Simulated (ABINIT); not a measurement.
ZrS:

```xyz
2
Lattice="0.0000 2.6250 2.6250 2.6250 0.0000 2.6250 2.6250 2.6250 0.0000" Properties=species:S:1:pos:R:3 pbc="T T T"
Zr    0.0000    0.0000    0.0000
S     2.6250    2.6250    2.6250
```

Program: ABINIT 10.8.3 (patched build). Alike in all runs: no spin polarisation; cell as given; cutoff (eV) 544; smearing fermi-dirac 0.05 eV.

Order these runs on this cell by their pressure, lowest first.
A. level LDA; potentials or basis JTH PAW LDA v2.0; k mesh 12 × 12 × 12; mesh quality not flagged
B. level RPBE; potentials or basis JTH PAW PBE v2.0; k mesh 9 × 9 × 9; mesh quality not flagged
C. level PBEsol; potentials or basis JTH PAW PBE v2.0; k mesh 5 × 5 × 5; mesh quality coarse
D. level BLYP; potentials or basis JTH PAW PBE v2.0; k mesh 9 × 9 × 9; mesh quality not flagged

A (-9.3 GPa), C (-7.2 GPa), B (0.5 GPa), D (5.3 GPa).

Caveats: some runs use coarse meshes; the PAW data sets were made with another functional, which shifts forces and pressure a little (some runs).

Runs at the PBE level aren't shown here.

Wall-clock times with 2 atoms in the input: PBEsol single point, 10 s; LDA single point, 22 s; RPBE band structure, 49 s; BLYP band structure, 63 s. They ran on one thread of Arm Neoverse V1 or Arm Neoverse V2. The times give a sense of scale, and aren't a controlled comparison. The hosts were shared, so the times are rough.
